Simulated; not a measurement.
## MgH₂Se₂O₈: ¹⁷O NMR of the central transition

Cell: a computed structure from the Materials Project (it need not be an observed phase), taken as it stands.

Space group P2_1/c (No. 14); a = 5.2122, b = 8.6906, c = 8.5727 Å, β = 118.47°.

```csv
site,Wyckoff,site symmetry,x,y,z
Mg,2a,-1,0.0000,0.0000,0.0000
H,4e,1,0.5582,0.9868,0.3474
Se,4e,1,0.3356,0.8182,0.7850
O11,4e,1,0.6871,0.0814,0.3981
O13,4e,1,0.3419,0.3511,0.5419
O17,4e,1,0.9417,0.3682,0.6849
O21,4e,1,0.6948,0.1352,0.7797
```

One atom of each set is listed.

Level of theory: DFT, PBE, plane waves and PAW, scalar-relativistic, 420 eV cutoff, Γ-centred 5×3×3 k-points, Fermi–Dirac smearing 0.02 eV.

¹⁷O has I = 5/2 and Q = -25.58 mb (Pyykkö 2018); at 9.4 T its Larmor frequency is ν₀ = 54.3 MHz. Only the quadrupole interaction is simulated: positions count from each site's isotropic chemical shift, and J coupling is left out, as are shift anisotropy and dipolar coupling, which fast spinning averages.

Question: Simulate the second-order pattern (fast magic-angle spinning, Gaussian broadening 1 kHz) of site O11 (1 H at 1.02 Å, 1 Se at 1.75 Å, angle 106°).

Answer: The calculation gives C_Q = 9.75 MHz and η = 0.98, so ν_Q = 1.46 MHz and the centre of gravity lies at -256 ppm (-13.9 kHz).

| offset (kHz) | height |
| --- | --- |
| -32.03 | 0 |
| -30.56 | 6 |
| -29.10 | 16 |
| -27.63 | 17 |
| -26.16 | 18 |
| -24.70 | 19 |
| -23.23 | 20 |
| -21.77 | 22 |
| -20.30 | 24 |
| -18.83 | 28 |
| -17.37 | 50 |
| -15.90 | 89 |
| -14.44 | 100 |
| -12.97 | 64 |
| -11.50 | 50 |
| -10.04 | 43 |
| -8.57 | 38 |
| -7.10 | 34 |
| -5.64 | 31 |
| -4.17 | 29 |
| -2.71 | 27 |
| -1.24 | 25 |
| 0.23 | 9 |
| 1.69 | 0 |

The largest force is 0.3 eV/Å, so the atoms aren't at the calculated equilibrium and relaxing them would move these values.

The run took 57 s of wall time (57 s of CPU time) and 0.88 GiB at its peak, on 1 thread of Arm Neoverse V2 (aarch64; 8 cores open to the job, memory cap 3.0 GiB, no GPU), a shared host with a load of 0.1 a core.
